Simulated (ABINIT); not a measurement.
# TePt (R-3m) in ABINIT: settings compared

One crystal, TePt, is run at these levels: LDA, PBEsol; tasks: relaxation of cell and atoms.

Everything below comes from runs of ABINIT 10.8.3 (patched build). Logs are shortened: lines on timing, memory, paths and dates and some standing lists are left out, and cuts for length are marked. The log counts tension as positive stress, the text compression.

### 1 The structure

Symmetry: R-3m, No. 166, trigonal system. The conventional cell has a = 3.963 Å, b = 3.963 Å, c = 19.983 Å, α = 90.00°, β = 90.00°, γ = 120.00°. Pt (site symmetry 3m) has 3 Te at 2.59 Å and 3 Pt at 2.72 Å as nearest neighbours. Around Te (site symmetry 3m) lie 3 Pt at 2.59 Å.

### 2 Relaxation of cell and atoms, LDA

run.abi reads:

```
# Pseudopotentials
pp_dirpath "./"
pseudos "Pt.LDA_PW-JTH.xml, Te.LDA_PW-JTH.xml"

# Structure
acell 7.0430703122 7.0430703122 7.0430703122 Angstrom
rprim
     0.2813497578     0.1624373584     0.9457570610
    -0.2813497578     0.1624373584     0.9457570610
     0.0000000000    -0.3248747168     0.9457570610
ntypat 2
znucl 78 52
natom 4
typat 1 1 2 2
xred
     0.1296666667     0.1296666667     0.1296666667
     0.8703333333     0.8703333333     0.8703333333
     0.4020000000     0.4020000000     0.4020000000
     0.5980000000     0.5980000000     0.5980000000
chkprim 0
chksymtnons 0
tolsym 1.0e-6

# Plane-wave basis
ecut 16.0
pawecutdg 32.0
pawovlp -1

# k points
kptopt 1
ngkpt 7 7 7
nshiftk 1
shiftk 0.0 0.0 0.0

# Exchange and correlation
ixc 7

# Bands and occupations
nband 20
occopt 3
tsmear 0.05 eV

# SCF cycle
nstep 100
tolvrs 1.0e-9

# Output
iomode 3
prtwf 0
prtden 0
prteig 0
prtebands 0
enunit 1

# Relaxation
ionmov 2
ntime 60
tolmxf 0.0005
optcell 2
dilatmx 1.08
ecutsm 0.5
```

Potentials or basis: JTH PAW LDA v2.0.

The run is started by

```bash
abinit run.abi > log 2>&1
```

run.abo:

```text
.Version 10.8.3 of ABINIT
 Symmetries : space group R-3 m (#166); Bravais hR (rhombohedral)
================================================================================
 Values of the parameters that define the memory need of the present run
     intxc =       0    ionmov =       2      iscf =      17    lmnmax =      18
     lnmax =       6     mgfft =      54  mpssoang =       3    mqgrid =    3001
     natom =       4  nloc_mem =       2    nspden =       1   nspinor =       1
    nsppol =       1      nsym =      12    n1xccc =       1    ntypat =       2
    occopt =       3   xclevel =       1
       mpw =        2379          nfft =      157464          nkpt =          44
 PAW method is used; the additional fine FFT grid is defined by:
   mgfftf=        75    nfftf =    421875
================================================================================
================================================================================

--------------------------------------------------------------------------------
------------- Echo of variables that govern the present computation ------------
--------------------------------------------------------------------------------
 -outvars: echo values of preprocessed input variables --------
            acell      1.3309473976E+01  1.3309473976E+01  1.3309473976E+01 Bohr
              amu      1.95080000E+02  1.27600000E+02
          chkprim           0
      chksymtnons           0
          dilatmx      1.08000000E+00
             ecut      1.60000000E+01 Hartree
           ecutsm      5.00000000E-01 Hartree
           enunit           1
           ionmov           2
              ixc           7
         kptrlatt        7    0    0      0    7    0      0    0    7
          kptrlen      5.24246419E+01
            natom           4
            nband          20
            ngfft          54      54      54
          ngfftdg          75      75      75
             nkpt          44
            nstep         100
             nsym          12
            ntime          60
           ntypat           2
           occopt           3
          optcell           2
        pawecutdg      3.20000000E+01 Hartree
          pawovlp     -1.0000000000E+00
           prtden           0
        prtebands           0
           prteig           0
            prtwf           0
            rprim      2.8134975780E-01  1.6243735840E-01  9.4575706100E-01
                      -2.8134975780E-01  1.6243735840E-01  9.4575706100E-01
                       0.0000000000E+00 -3.2487471680E-01  9.4575706100E-01
          spgroup         166
           tolmxf      5.00000000E-04
           tolsym      1.00000000E-06
           tolvrs      1.00000000E-09
           tsmear      1.83746611E-03 Hartree
            typat      1  1  2  2
           useylm           1
           xangst     -8.8793205766E-18 -2.6331134342E-19  2.5911420240E+00
                       3.5136067622E-17  9.2316211604E-17  1.7391958413E+01
                       3.0111302772E-17 -1.7143181629E-16  8.0332063755E+00
                      -2.2609375045E-17  5.3930871637E-17  1.1949894061E+01
            xcart     -1.6779484074E-17 -4.9758632492E-19  4.8965487786E+00
                       6.6397544948E-17  1.7445235691E-16  3.2866038193E+01
                       5.6902115534E-17 -3.2395918205E-16  1.5180559963E+01
                      -4.2725526713E-17  1.0191457713E-16  2.2582027009E+01
             xred      1.2966666670E-01  1.2966666670E-01  1.2966666670E-01
                       8.7033333330E-01  8.7033333330E-01  8.7033333330E-01
                       4.0200000000E-01  4.0200000000E-01  4.0200000000E-01
                       5.9800000000E-01  5.9800000000E-01  5.9800000000E-01
            znucl       78.00000   52.00000

================================================================================

 chkinp: Checking input parameters for consistency.

================================================================================
== DATASET  1 ==================================================================

--- !DatasetInfo
iteration_state: {dtset: 1, }
dimensions: {natom: 4, nkpt: 44, mband: 20, nsppol: 1, nspinor: 1, nspden: 1, mpw: 2379, }
cutoff_energies: {ecut:  16.0, pawecutdg:  32.0, }
electrons: {nelect:   3.20000000E+01, charge:   0.00000000E+00, occopt:   3.00000000E+00, tsmear:   1.83746611E-03, }
meta: {optdriver: 0, ionmov: 2, optcell: 2, iscf: 17, paral_kgb: 0, }
...
[... 41 lines left out ...]

================================================================================

=== [ionmov= 2] Broyden-Fletcher-Goldfarb-Shanno method (forces)
================================================================================

--- Iteration: ( 1/60) Internal Cycle: (1/1)
--------------------------------------------------------------------------------

---SELF-CONSISTENT-FIELD CONVERGENCE--------------------------------------------
[... 1048 lines left out ...]
 Difference of energy with previous step (new-old):
           Absolute (Ha)=-3.76363E-06
           Relative     =-5.28008E-08

 At Broyd/MD step   9, gradients are converged :
  max grad (force/stress) = 1.7985E-04 < tolmxf= 5.0000E-04 ha/bohr (free atoms)

================================================================================

 ----iterations are completed or convergence reached----

 Mean square residual over all n,k,spin=   42.205E-13; max=  33.111E-10
 reduced coordinates (array xred) for    4 atoms
       0.130591441372      0.130591441372      0.130591441372
       0.869408558628      0.869408558628      0.869408558628
       0.400258115452      0.400258115452      0.400258115452
       0.599741884548      0.599741884548      0.599741884548
 rms dE/dt=  1.6462E-03; max dE/dt=  2.2333E-03; dE/dt below (all hartree)
    1       0.000657387114      0.000657387114      0.000657387114
    2      -0.000657387114     -0.000657387114     -0.000657387114
    3      -0.002233306894     -0.002233306894     -0.002233306894
    4       0.002233306894      0.002233306894      0.002233306894

 cartesian coordinates (angstrom) at end:
    1     -0.00000000000000     0.00000000000000     2.57443187112646
    2      0.00000000000000     0.00000000000000    17.13920207051076
    3     -0.00000000000000     0.00000000000000     7.89054197019790
    4     -0.00000000000000     0.00000000000000    11.82309197143933

 cartesian forces (hartree/bohr) at end:
    1      0.00000000000000     0.00000000000000    -0.00005293914051
    2     -0.00000000000000    -0.00000000000000     0.00005293914051
    3      0.00000000000000    -0.00000000000000     0.00017984737606
    4     -0.00000000000000     0.00000000000000    -0.00017984737606
 frms,max,avg= 7.6537171E-05 1.7984738E-04   0.000E+00  0.000E+00  0.000E+00 h/b

 cartesian forces (eV/Angstrom) at end:
    1      0.00000000000000     0.00000000000000    -0.00272224005705
    2     -0.00000000000000    -0.00000000000000     0.00272224005705
    3      0.00000000000000    -0.00000000000000     0.00924812391356
    4     -0.00000000000000     0.00000000000000    -0.00924812391356
 frms,max,avg= 3.9356996E-03 9.2481239E-03   0.000E+00  0.000E+00  0.000E+00 e/A
 length scales= 13.142647727305 13.142647727305 13.142647727290 bohr
              =  6.954789663498  6.954789663498  6.954789663490 angstroms
 Fermi (or HOMO) energy (eV) =  -2.04239   Average Vxc (eV)= -10.89086
 Eigenvalues (   eV  ) for nkpt=  44  k points:
 kpt#   1, nband= 20, wtk=  0.00292, kpt=  0.0000  0.0000  0.0000 (reduced coord)
 -15.55797  -13.87277   -9.01434   -7.57781   -7.57781   -6.83837   -6.83837   -6.37285
  -5.04947   -5.04947   -3.84519   -3.84519   -3.67866   -1.48233   -1.48233   -1.14867
  -0.86753    0.84727    0.84727    2.69102
 prteigrs : prtvol=0 or 1, do not print more k-points.

--- !EnergyTerms
iteration_state     : {dtset: 1, itime: 9, icycle: 1, }
comment             : Components of total free energy in Hartree
kinetic             :  2.06593846804619E+01
hartree             :  1.65246055004199E+01
xc                  : -1.39662594889256E+01
Ewald energy        : -6.41629158900338E+01
psp_core            :  1.49598124984394E+01
local_psp           : -4.80954178238913E+01
PAW spherical_terms :  2.80166650817371E+00
internal            : -7.12791240153557E+01
'-kT*entropy'       : -5.21148896631008E-04
total_energy        : -7.12796451642523E+01
total_energy_eV     : -1.93961795604094E+03
...

--- !EnergyTermsDC
iteration_state     : {dtset: 1, itime: 9, icycle: 1, }
comment             : '"Double-counting" decomposition of free energy'
band_energy         : -7.70175231389261E+00
Ewald energy        : -6.41629158900338E+01
psp_core            :  1.49598124984394E+01
xc_dc               : -1.76637043193546E+01
PAW spherical_terms :  3.28943758052608E+00
internal            : -7.12791224443156E+01
'-kT*entropy'       : -5.21148896631008E-04
total_energy_dc     : -7.12796435932122E+01
total_energy_dc_eV  : -1.93961791329076E+03
...

--- !EnergyTermsWithPAWCore
iteration_state     : {dtset: 1, itime: 9, icycle: 1, }
comment             : 'Components of total free energy, including PAW core contributions'
Total energy        : -5.03850483197802E+04
Total energy DC     : -5.03850483182092E+04
Total energy (eV)   : -1.37104701085195E+06
Total energy DC (eV): -1.37104701080920E+06
...

 rms coord change=  1.3945E-03   atom, delta coord (reduced):
     1        0.000924774672      0.000924774672      0.000924774672
     2       -0.000924774672     -0.000924774672     -0.000924774672
     3       -0.001741884548     -0.001741884548     -0.001741884548
     4        0.001741884548      0.001741884548      0.001741884548

 Cartesian components of stress tensor (hartree/bohr^3)
  sigma(1 1)=  6.41251491E-07  sigma(3 2)=  0.00000000E+00
  sigma(2 2)=  6.41252190E-07  sigma(3 1)=  0.00000000E+00
  sigma(3 3)=  1.71722101E-06  sigma(2 1)=  0.00000000E+00

-Cartesian components of stress tensor (GPa)         [Pressure= -2.9418E-02 GPa]
- sigma(1 1)=  1.88662702E-02  sigma(3 2)=  0.00000000E+00
- sigma(2 2)=  1.88662908E-02  sigma(3 1)=  0.00000000E+00
- sigma(3 3)=  5.05223863E-02  sigma(2 1)=  0.00000000E+00

== END DATASET(S) ==============================================================
================================================================================

 -outvars: echo values of variables after computation  --------
            acell      1.3142647727E+01  1.3142647727E+01  1.3142647727E+01 Bohr
           etotal     -7.1279643593E+01
            fcart      2.0232708165E-21  2.7772018640E-20 -5.2939140505E-05
                      -9.2945200740E-21 -4.2944397651E-20  5.2939140505E-05
                       1.5808935984E-20 -1.4268751569E-19  1.7984737606E-04
                      -8.5376867267E-21  1.5785989470E-19 -1.7984737606E-04
            rprim      2.8363406031E-01  1.6375620107E-01  9.4484687989E-01
                      -2.8363406031E-01  1.6375620107E-01  9.4484687989E-01
                       0.0000000000E+00 -3.2751240213E-01  9.4484687990E-01
           strten      6.4125149148E-07  6.4125218972E-07  1.7172210077E-06
                       0.0000000000E+00  0.0000000000E+00  0.0000000000E+00
           xangst     -3.5570447889E-18  8.1906750300E-17  2.5744318711E+00
                       3.1413968938E-17  6.3524592584E-16  1.7139202071E+01
                      -1.8957734681E-17  2.3283658130E-16  7.8905419702E+00
                      -1.1454081447E-16  4.4534537222E-16  1.1823091971E+01
             xred      1.3059144137E-01  1.3059144137E-01  1.3059144137E-01
                       8.6940855863E-01  8.6940855863E-01  8.6940855863E-01
                       4.0025811545E-01  4.0025811545E-01  4.0025811545E-01
                       5.9974188455E-01  5.9974188455E-01  5.9974188455E-01
 Calculation completed.
```

It took 29 min on 1 thread of Arm Neoverse V2, shared host; peak memory 0.29 GiB.

Results:

```
Free energy                                           : -1939.6179 eV
Relaxed volume                                        : 22.14 Å³/atom
Relaxed cell                                          : a = 6.955 Å, b = 6.955 Å, c = 6.955 Å, α = 32.95°, β = 32.95°, γ = 32.95°
Space group after relaxing (to 0.05 Å)                : R-3m (No. 166)
Energy gained by relaxing                             : 5.5 meV/atom
Ionic steps                                           : 9
Pressure after relaxing                               : 0.0 GPa
Largest force after relaxing                          : 0.009 eV/Å
Band gap on the k mesh                                : none (metal or under the smearing width)
Valence electrons inside the program's atomic spheres : Pt 8.73; Te 3.12
```

Forces on the atoms (eV/Å):
```
Pt   0.000  0.000 -0.003
Pt   0.000  0.000  0.003
Te   0.000  0.000  0.009
Te   0.000  0.000 -0.009
```

The path:
```csv
step,energy change (eV),largest force (eV/Å),pressure (GPa),volume (Å³)
1,0.0000,0.4059,-1.33,90.60
2,-0.0062,0.3424,-0.88,90.24
3,-0.0177,0.1851,0.58,89.00
4,-0.0188,0.1443,0.38,89.04
5,-0.0201,0.0613,-0.15,89.18
6,-0.0203,0.0654,-0.19,89.16
7,-0.0214,0.0572,-0.27,88.88
8,-0.0218,0.0281,-0.16,88.67
9,-0.0219,0.0092,-0.03,88.58
```

Final structure:
```
CELL_PARAMETERS angstrom
1.97262 1.13889 6.57121
-1.97262 1.13889 6.57121
0.00000 -2.27778 6.57121
ATOMIC_POSITIONS crystal
Pt 0.13059 0.13059 0.13059
Pt 0.86941 0.86941 0.86941
Te 0.40026 0.40026 0.40026
Te 0.59974 0.59974 0.59974
```

### 3 Relaxation of cell and atoms, PBEsol

Edit run.abi of step 2 so:

```diff
@@ -2,3 +2,3 @@
 pp_dirpath "./"
-pseudos "Pt.LDA_PW-JTH.xml, Te.LDA_PW-JTH.xml"
+pseudos "Pt.GGA_PBE-JTH.xml, Te.GGA_PBE-JTH.xml"
 
@@ -26,2 +26,3 @@
 pawecutdg 32.0
+pawxcdev 0
 pawovlp -1
@@ -35,3 +36,3 @@
 # Exchange and correlation
-ixc 7
+ixc -116133
```

Potentials or basis: JTH PAW PBE v2.0.

The run is started by

```bash
abinit run.abi > log 2>&1
```

It took 40 min on 1 thread of Arm Neoverse V2, shared host; peak memory 0.33 GiB.

The run converged. Its results:

```
Free energy                                           : -1928.0927 eV
Relaxed volume                                        : 22.66 Å³/atom
Relaxed cell                                          : a = 7.004 Å, b = 7.004 Å, c = 7.004 Å, α = 32.99°, β = 32.99°, γ = 32.99°
Space group after relaxing (to 0.05 Å)                : R-3m (No. 166)
Energy gained by relaxing                             : 4.6 meV/atom
Ionic steps                                           : 11
Pressure after relaxing                               : 0.1 GPa
Largest force after relaxing                          : 0.006 eV/Å
Band gap on the k mesh                                : none (metal or under the smearing width)
Valence electrons inside the program's atomic spheres : Pt 8.68; Te 3.08
```

Forces on the atoms (eV/Å):
```
Pt   0.000  0.000  0.003
Pt   0.000  0.000 -0.003
Te   0.000  0.000 -0.006
Te   0.000  0.000  0.006
```

Step by step:
```csv
step,energy change (eV),largest force (eV/Å),pressure (GPa),volume (Å³)
1,0.0000,0.3964,1.53,90.60
2,-0.0083,0.3094,0.67,91.03
3,-0.0149,0.1421,-0.51,91.58
4,-0.0161,0.0852,-0.56,91.54
5,-0.0175,0.0204,-0.30,91.23
6,-0.0177,0.0330,-0.10,91.07
7,-0.0178,0.0295,0.02,90.97
8,-0.0179,0.0359,0.11,90.87
9,-0.0181,0.0354,0.19,90.73
10,-0.0182,0.0215,0.15,90.64
11,-0.0183,0.0060,0.05,90.65
```

Final structure:
```
Pt Te
1.0
     1.98868    1.14816    6.61715
    -1.98868    1.14816    6.61715
     0.00000   -2.29633    6.61715
Pt Te
2 2
Direct
  0.13060 0.13060 0.13060
  0.86940 0.86940 0.86940
  0.40076 0.40076 0.40076
  0.59924 0.59924 0.59924
```

Levels at points of the mesh, in eV from the Fermi level:
| k point | band 14 | band 15 | band 16 | band 17 | band 18 | band 19 |
| --- | --- | --- | --- | --- | --- | --- |
| (0.00, 0.00, 0.00) | 0.58 | 0.58 | 0.86 | 1.20 | 2.82 | 2.82 |

Caveat: the PAW data sets were made with another functional, which shifts forces and pressure a little. The run has no spin-orbit coupling, so splittings on Pt, Te are missing.
